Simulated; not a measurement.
# CaH2O2 (Portlandite) (P-3m1) in the unnamed code: a series of runs

One crystal, CaH2O2 (Portlandite), is run at these levels: HSE06, PBE0; tasks: band structure.

Program: the unnamed code. These are calculated values, not measurements. Logs are shortened: lines on timing, memory, paths and dates and some standing lists are left out, and cuts for length are marked.

## (1) The crystal as given

Symmetry: P-3m1, No. 164, trigonal system. The conventional cell has a = 3.589 Å, b = 3.589 Å, c = 4.911 Å, α = 90.00°, β = 90.00°, γ = 120.00°. Ca (site symmetry -3m) has 6 O at 2.37 Å as nearest neighbours. O (site symmetry 3m) has 1 H at 0.95 Å as nearest neighbours. H (site symmetry 3m) is surrounded by 1 O at 0.95 Å.

## (2) Band structure, HSE06

input

```
crystal:
  lattice:
    - [3.589, 0.0, 0.0]
    - [-1.7945, 3.1081651742, 0.0]
    - [0.0, 0.0, 4.911]
  atoms:
    - { symbol: Ca, position: [0.0, 0.0, 0.0] }
    - { symbol: O, position: [0.6666666667, 0.3333333333, 0.2341] }
    - { symbol: O, position: [0.3333333333, 0.6666666667, 0.7659] }
    - { symbol: H, position: [0.6666666667, 0.3333333333, 0.4285] }
    - { symbol: H, position: [0.3333333333, 0.6666666667, 0.5715] }
hamiltonian:
  xc: hse06
  pseudopotentials: { kind: paw }
kpoints:
  mp_grid: { grid: [6, 6, 4] }
  band_path:
    path:
      - [[0.0, 0.0, 0.0], [0.5, 0.0, 0.0], [0.3333333333, 0.3333333333, 0.0], [0.0, 0.0, 0.0], [0.0, 0.0, 0.5], [0.5, 0.0, 0.5], [0.3333333333, 0.3333333333, 0.5], [0.0, 0.0, 0.5]]
      - [[0.5, 0.0, 0.5], [0.5, 0.0, 0.0]]
      - [[0.3333333333, 0.3333333333, 0.0], [0.3333333333, 0.3333333333, 0.5]]
    npoints: 4
scf:
  occupations: { method: fermi_dirac, width: 0.05 }
  n_extra_bands: 12
output:
  forces: true
  stress: true
  eigenvalues: true
  fatbands: false
  write_density: true
  write_potential: true
  elf: true
  volumetric_format: npy
```

Potentials or basis: unnamed-code PAW.

Standard output:

```text
Warning: output.stress: scf.convergence.dr2_threshold = 1e-7 eV (the SCF's general default) is looser than the 5e-10 eV advised for a printed stress (1e-10 eV for each atom of the cell: 5). What an SCF threshold leaves in a stress goes as its square root, and in the free energy as the threshold itself, and one threshold admits the most on a small cell: of the crystals measured, under no hybrid functional and no lock of the moments, on runs that ended without the residual-converged pass, on stresses that held no estimate of that error, the worst erred by over 100 MPa in a component at 1e-7 eV an atom and by under 5 at 1e-10. Set scf.convergence.dr2_threshold to 5e-10 eV or tighter. The threshold is an SCF's pass mark: one that does not reach it within its budget of iterations ends unconverged, or closes short of it on a stop that the run arms, and scf.convergence.dr2_threshold's page says what that costs each kind of run
Warning: output.stress: scf.exx.energy_threshold = 1e-6 eV is looser than the 5e-8 eV advised for a stress under a hybrid functional (1e-8 eV for each atom of the cell: 5). Every SCF of the exchange loop can meet its threshold on dr2 while the loop round them stops early: no threshold on dr2 bounds what that leaves in the stress. Set scf.exx.energy_threshold to 5e-8 eV or tighter. The threshold is the loop's pass mark: a loop that does not reach it within its budget of cycles ends unconverged, and scf.exx.energy_threshold's page has the law
scf.n_extra_bands = 12 over 12 filled bands (N_el = 24.0): the run solves 24 bands
GPUs: using 1 of 1 available (devices: 1).
Engine: dft, x86_64-unknown-linux-gnu
Pseudopotentials: kind: paw
Pseudopotential: Ca, paw, valence charge 10, recommended cutoff 420 eV (normal), Ca.paw
Pseudopotential: O, paw, valence charge 6, recommended cutoff 420 eV (normal), O.paw
Pseudopotential: H, paw, valence charge 1, recommended cutoff 420 eV (normal), H.paw
Functional definition: HSE06
  parameter a = 0.25
  parameter omega = 0.11/bohr
  exchange = pbe_x - a*pbe_x_sr(omega) + a*exact_x_sr(omega)
  correlation = pbe_c
device memory: the entry about to start is reckoned to put 0.7 GiB on a device that reports 61.9 GiB free (of which the cap on the GPU budget leaves the run 18.0 GiB)
GPU FFT provider: cuFFT
GPU libraries: cuBLAS 13.8.2, cuFFT 12.4.0, cuSOLVER 12.3.4
Crystal: 5 atoms, lattice volume = 54.783 Å³
Basis set: ecut = 420 eV, 1055 PW (Γ), exchange–correlation on 48×48×72 points (8 copies of the dense FFT grid, shifted against one another)
Bands: 24, of which v1, the nominal top of the filled ones, is band 12 counted from 1 (11 counted from 0)
Symmetry: 12 space group operations
Space group: P-3m1 (ITA 164), of the structure as read, at distance tolerance 3.8e-5 Å
k-points: 24 of 144
Non-local potential: Ca, projectors of the file, l = 0: 3, l = 1: 2, l = 2: 2
Non-local potential: O, projectors of the file, l = 0: 2, l = 1: 2, l = 2: 1
Non-local potential: H, projectors of the file, l = 0: 2, l = 1: 1
PAW form: soft (Blöchl's): semilocal exchange-correlation on the pseudo side does not see the compensation charge
PAW frozen core: Ca, regenerated for the run's functional, and the local potential with it (the file was generated under x = pbe(κ = 0.804, μ = 0.2195149727645171), c = pbe(β = 0.06672455060314922))
PAW frozen core: O, regenerated for the run's functional, and the local potential with it (the file was generated under x = pbe(κ = 0.804, μ = 0.2195149727645171), c = pbe(β = 0.06672455060314922))
PAW one-centre angular grid: Ca, 110 points (default); XC on 64 Gauss nodes
PAW one-centre angular grid: O, 110 points (default); XC on 96 Gauss nodes
PAW one-centre angular grid: H, 110 points (default); XC on 64 Gauss nodes
Initial density: superposition of atomic densities (neutral atoms: chi_scale 0, normalization atom), corrected by the library's trained network
Initial wavefunctions: pseudopotential atomic-orbital guess
GPU buffer pool allocated for 20736 grid points (all kernels)
GPU transforms: local potential and band sums: pruned to the plane-wave sphere, on 24×24×36
Functional: x = pbe(κ = 0.804, μ = 0.2195149727645171), c = pbe(β = 0.06672455060314922), warm-up for x = pbe(κ = 0.804, μ = 0.2195149727645171) + 0.25 (exact − pbe) at short range (hse, ω = 0.20786987370883472 Å⁻¹), c = pbe(β = 0.06672455060314922); HSE06 as pw.x's `hse` composes it (authors' and Libxc's form: `xc: wpbeh`)
SCF iter   1: F=—  HF=-2987.945863 eV  |F-HF|=—  |Δ(HF+E_count)|=         —  Δρ=9.02e-4  dr2=1.24e-4  ethr=1.77e-3  ⟨swp⟩=2.0  Hψ=4187  notcnv=0
preconditioner: auto → none  [insulator: Δε(μ)=4.262 eV  Ē_g=20.263 eV  σ=0.050 eV  W_gap=1.00  n_scr=8 (ndim 8)  ℏωp=23.5 eV  f_vac=0.055  D(μ)=0.00/eV (n_scr^D=0)]
SCF iter   2: F=-2987.944973 eV  HF=-2987.945100 eV  |F-HF|=1.27e-4  |Δ(HF+E_count)|=   7.63e-4  Δρ=4.54e-4  dr2=2.71e-5  ethr=5.16e-7  ⟨swp⟩=4.8  Hψ=1330  notcnv=0  defer=6
SCF 1 stopped early in 2 iterations: F = -2987.944973 eV  dr2 = 2.71e-5
device memory: the entry about to start is reckoned to put 1.2 GiB on a device that reports 61.4 GiB free (of which the cap on the GPU budget leaves the run 18.0 GiB)
GPU FFT provider: cuFFT
GPU libraries: cuBLAS 13.8.2, cuFFT 12.4.0, cuSOLVER 12.3.4
Initial density: handed on by an earlier stage of this run
Initial wavefunctions: those handed on with the density
GPU buffer pool allocated for 20736 grid points (all kernels)
GPU transforms: local potential and band sums: pruned to the plane-wave sphere, on 24×24×36
Functional: x = pbe(κ = 0.804, μ = 0.2195149727645171) + 0.25 (exact − pbe) at short range (hse, ω = 0.20786987370883472 Å⁻¹), c = pbe(β = 0.06672455060314922); HSE06 as pw.x's `hse` composes it (authors' and Libxc's form: `xc: wpbeh`)
Exchange kernel: α = 0.2500, screened, ω = 0.2079 Å⁻¹, Wigner–Seitz truncation, v(0) = 1045.6339 eV·Å³, q-mesh 6×6×4, nearest image of the exchange supercell L = 19.64 Å, pair-density grid 18×18×24, without the augmentation charges, whose exchange is taken in its separable form by FFT convolution over the k-point mesh (sized by the pseudopotential files, 24×24×36 at the most), smooth part of the exact exchange by density-matrix convolution in up to 2.26 GiB of GPU memory as planned if the GPU has room (build and FFT work areas not counted)
Frozen-core exchange: fock
SCF iter   1: F=—  HF=-2988.496164 eV  |F-HF|=—  |Δ(HF+E_count)|=         —  Δρ=7.07e-3  dr2=3.59e-2  ethr=1.13e-6  ⟨swp⟩=7.6  Hψ=2839  notcnv=0
preconditioner: auto → none  [insulator: Δε(μ)=6.037 eV  Ē_g=23.017 eV  σ=0.050 eV  W_gap=1.00  n_scr=8 (ndim 8)  ℏωp=23.5 eV  f_vac=0.057  D(μ)=0.00/eV (n_scr^D=0)]
SCF iter   2: F=—  HF=-2988.485669 eV  |F-HF|=—  |Δ(HF+E_count)|=   1.05e-2  Δρ=5.20e-3  dr2=6.17e-3  ethr=1.13e-6  ⟨swp⟩=4.0  Hψ=2207  notcnv=0
SCF iter   3: F=—  HF=-2988.490684 eV  |F-HF|=—  |Δ(HF+E_count)|=   5.01e-3  Δρ=2.05e-3  dr2=1.56e-3  ethr=1.13e-6  ⟨swp⟩=4.1  Hψ=1409  notcnv=0  defer=1
SCF iter   4: F=—  HF=-2988.490172 eV  |F-HF|=—  |Δ(HF+E_count)|=   5.11e-4  Δρ=7.30e-4  dr2=2.58e-4  ethr=1.13e-6  ⟨swp⟩=3.0  Hψ=965  notcnv=0
iter 5 solved again at ethr=2.85e-9 eV; its pass at ethr=8.18e-7 eV (dr2=6.84e-7 eV) is discarded
SCF iter   5: F=—  HF=-2988.490115 eV  |F-HF|=—  |Δ(HF+E_count)|=   5.71e-5  Δρ=6.02e-5  dr2=5.00e-5  ethr=2.85e-9  ⟨swp⟩=4.5  Hψ=2970  notcnv=0
eigensolver tolerance schedule calibrated: the retry pair's looser diagonalisation under-reported the residual by θ = 0.49 (0.20/decade); ethr = c·dr2/N_el runs at the constant in force after the calibration composes with the one it found (an armed cap, an earlier calibration), c = 2.5e-2
SCF iter   6: F=—  HF=-2988.490380 eV  |F-HF|=—  |Δ(HF+E_count)|=   2.64e-4  Δρ=4.49e-4  dr2=9.55e-5  ethr=1.40e-9  ⟨swp⟩=5.0  Hψ=2021  notcnv=0
SCF iter   7: F=-2988.490351 eV  HF=-2988.490351 eV  |F-HF|=6.44e-8  |Δ(HF+E_count)|=   2.87e-5  Δρ=1.64e-5  dr2=6.55e-7  ethr=1.40e-9  ⟨swp⟩=4.8  Hψ=1814  notcnv=0
SCF 2 stopped early in 7 iterations: F = -2988.490351 eV  dr2 = 6.55e-7
  Residual-converged pass: ⟨swp⟩=3.0  Hψ=956  notcnv=0  max |occ|·‖R‖ = 6.5e-6 eV (tolerance 6.7e-6 eV)  dr2=6.55e-7  dr2_onsite=1.76e-8  max |Δocc| = 0.0e0
hybrid outer 1: dexx = +7.613e-3 eV, tail = 1.38e-5 eV
GPU FFT provider: cuFFT
GPU libraries: cuBLAS 13.8.2, cuFFT 12.4.0, cuSOLVER 12.3.4
GPU buffer pool allocated for 20736 grid points (all kernels)
GPU transforms: local potential and band sums: pruned to the plane-wave sphere, on 24×24×36
Exchange kernel: α = 0.2500, screened, ω = 0.2079 Å⁻¹, Wigner–Seitz truncation, v(0) = 1045.6339 eV·Å³, q-mesh 6×6×4, nearest image of the exchange supercell L = 19.64 Å, pair-density grid 18×18×24, without the augmentation charges, whose exchange is taken in its separable form by FFT convolution over the k-point mesh (sized by the pseudopotential files, 24×24×36 at the most), smooth part of the exact exchange by density-matrix convolution in up to 2.26 GiB of GPU memory as planned if the GPU has room (build and FFT work areas not counted)
Frozen-core exchange: fock
SCF iter   1: F=—  HF=-2988.490404 eV  |F-HF|=—  |Δ(HF+E_count)|=         —  Δρ=3.63e-5  dr2=2.78e-7  ethr=2.87e-7  ⟨swp⟩=3.9  Hψ=1347  notcnv=0
preconditioner: auto → none  [insulator: Δε(μ)=5.992 eV  Ē_g=22.958 eV  σ=0.050 eV  W_gap=1.00  n_scr=8 (ndim 8)  ℏωp=23.5 eV  f_vac=0.065  D(μ)=0.00/eV (n_scr^D=0)]
SCF iter   2: F=—  HF=-2988.490404 eV  |F-HF|=—  |Δ(HF+E_count)|=   6.17e-8  Δρ=1.71e-5  dr2=6.88e-8  ethr=2.67e-10  ⟨swp⟩=4.2  Hψ=1422  notcnv=0
SCF iter   3: F=—  HF=-2988.490404 eV  |F-HF|=—  |Δ(HF+E_count)|=   1.91e-8  Δρ=6.69e-6  dr2=3.12e-8  ethr=4.89e-11  ⟨swp⟩=3.6  Hψ=1243  notcnv=0
SCF iter   4: F=-2988.490404 eV  HF=-2988.490404 eV  |F-HF|=1.64e-9  |Δ(HF+E_count)|=   8.55e-8  Δρ=2.55e-6  dr2=1.72e-9  ethr=1.25e-11  ⟨swp⟩=4.7  Hψ=1491  notcnv=0  defer=4
SCF 3 converged in 4 iterations: F = -2988.490404 eV  dr2 = 1.72e-9
  Residual-converged pass: ⟨swp⟩=3.0  Hψ=1058  notcnv=0  max |occ|·‖R‖ = 6.8e-7 eV (tolerance 7.0e-7 eV)  dr2=1.73e-9  dr2_onsite=5.46e-10  max |Δocc| = 0.0e0
hybrid outer 2: dexx = +1.311e-7 eV, tail = 8.06e-9 eV, Δε = 1.31e-3 eV (about 3.79e-5 eV left of the loop's levels), ΔF = 3.46e-3 eV/Å (tail 3.38e-4)
device memory: the entry about to start is reckoned to put 0.5 GiB on a device that reports 75.9 GiB free (of which the cap on the GPU budget leaves the run 18.0 GiB)
NSCF: frozen V_eff on 39 k-points, pencils in batches of 32, up to order 108
hybrid SCF converged: 2 outer / 11 inner (+2 warm-up), last move |dexx| = 1.31e-7 eV, tail = 8.06e-9 eV
Stability not checked: this state was not tested for a lower state beside it, because the functional holds exact exchange (a hybrid, or Hartree-Fock), whose exchange loop this test does not read (fock_operator; see scf.lower_state_search)
Free energy (F): -2988.490404 eV
Frozen-core exchange: fock
Harris-Foulkes:  -2988.490404 eV  (|F-HF|=1.64e-9)
Internal energy: -2988.490404 eV  (E = F + TS)
E sigma→0 (E₀):  -2988.490404 eV
Fermi energy:    4.641923 eV
--- Per-component energies (eV) ---
  E_band       = -253.814449
  E_kinetic    = 662.192700
  E_local      = -1674.948023  (includes V_loc(G=0)·N_el)
  E_nonlocal   = 160.922707
  E_hartree    = 584.780914
  E_xc         = -243.816989
  E_vxc        = -305.578637  (∫ρ·V_xc dr)
  E_exx        = -71.796845  (= α·E_x^exact, valence–valence)
  E_paw        = -1166.326961  (= ΣΔE_a)
  E_vpaw       = -122.375031  (= ΣTr[D̂ρ^β])
  E_aug_tail   = 0.002411  (compensation charges beyond the density's cutoff)
  E_ewald      = -1239.294773
  E_core_change = -0.205545  (= ΣΔE_core)
  E_smearing   = -0.000000  (= −TS)
  E_closure    = -0.000000  (closes the sum)
  Σ components = -2988.490404   (vs F -2988.490404, Δ=0.00e0)
--- Forces (eV/Å), atoms counted from 1 ---
  atom   1  Ca     0.00000000     0.00000000     0.00000000
  atom   2  O     -0.00000000    -0.00000000    -0.28884357
  atom   3  O      0.00000000     0.00000000     0.28884357
  atom   4  H      0.00000000    -0.00000000     0.20565456
  atom   5  H     -0.00000000     0.00000000    -0.20565456
  max |Σ_I F_I| component: 1.45e-19 eV/Å
--- Stress (GPa, compression-positive) ---
        0.186657       0.000000       0.000000
       -0.000000       0.186657       0.000000
        0.000000       0.000000       1.255301
  P = ⅓ Tr σ = 0.5429 GPa (5.429 kbar)
--- Band table (eV; the first three rows and the last of 24) ---
  k-point 0: bands = ["-37.8558", "-18.1254", "-17.2905", "-17.2905", "-17.1957", "-15.8068", "-4.0929", "-1.9554", "0.4579", "0.4579", "1.6111", "1.6111", "7.6027", "11.3649", "11.8569", "11.8569", "11.8580", "13.7068", "13.7068", "16.7351", "19.3886", "19.3886", "20.9816", "21.6364"]
  k-point 1: bands = ["-37.8557", "-18.2221", "-17.2902", "-17.2902", "-16.9903", "-15.9248", "-3.8390", "-2.3364", "0.5322", "0.5322", "1.5146", "1.5146", "8.2546", "11.1292", "11.7598", "11.7598", "12.1845", "13.8293", "13.8293", "16.0271", "19.4293", "19.7551", "19.7551", "20.7128"]
  k-point 2: bands = ["-37.8555", "-18.2987", "-17.2900", "-17.2900", "-16.7562", "-16.0917", "-3.2905", "-3.0049", "0.6240", "0.6240", "1.4008", "1.4008", "9.1803", "10.8795", "11.6673", "11.6673", "12.0206", "13.9569", "13.9569", "16.2514", "17.6256", "19.9445", "20.1083", "20.1083"]
  k-point 23: bands = ["-37.8102", "-18.0883", "-18.0883", "-17.4469", "-16.1728", "-16.1728", "-3.0112", "-3.0112", "0.5072", "0.5072", "0.5416", "0.7474", "11.7244", "11.7244", "12.1528", "12.8095", "12.8857", "12.8857", "14.2096", "14.2096", "17.6141", "17.6141", "17.9963", "22.7002"]
```

It took 32 s on 1 × NVIDIA H100 80GB HBM3 with 2 threads of AMD EPYC 7R13 (Zen 3), shared host; peak memory 2.1 GiB.

What came out:

- Free energy: -2988.4904 eV
- Pressure: 0.5 GPa
- Largest force: 0.289 eV/Å
- Band gap on the k mesh: 5.99 eV, direct
- Band gap along the path: 5.99 eV, direct

Forces on the atoms (eV/Å):
```
Ca   0.000  0.000  0.000
O    0.000  0.000 -0.289
O    0.000  0.000  0.289
H    0.000  0.000  0.206
H    0.000  0.000 -0.206
```

Levels at the corners of the path, in eV from the valence-band top:
```csv
point,band 9,band 10,band 11,band 12,band 13,band 14,band 15,band 16
Γ,-1.15,-1.15,0.00,0.00,5.99,9.75,10.25,10.25
M,-1.98,-0.89,-0.73,-0.63,8.02,9.37,9.70,11.57
K,-1.66,-1.25,-1.25,-0.22,8.89,9.23,9.23,11.48
Γ,-1.15,-1.15,0.00,0.00,5.99,9.75,10.25,10.25
A,-0.99,-0.99,-0.21,-0.21,7.57,9.27,10.06,10.06
L,-1.36,-1.01,-0.99,-0.35,8.90,9.80,10.32,11.11
H,-1.10,-1.10,-1.07,-0.86,10.11,10.11,10.54,11.20
A,-0.99,-0.99,-0.21,-0.21,7.57,9.27,10.06,10.06
L,-1.36,-1.01,-0.99,-0.35,8.90,9.80,10.32,11.11
M,-1.98,-0.89,-0.73,-0.63,8.02,9.37,9.70,11.57
K,-1.66,-1.25,-1.25,-0.22,8.89,9.23,9.23,11.48
H,-1.10,-1.10,-1.07,-0.86,10.11,10.11,10.54,11.20
```

Caveat: the pressure holds a Pulay correction of +0.4 GPa for the finite cutoff; the PAW data sets come from PBE, with cores solved anew for the run's functional, which leaves a small shift of forces and pressure; the thresholds are loose for stress.

(Part 1 of 2 ends here.)
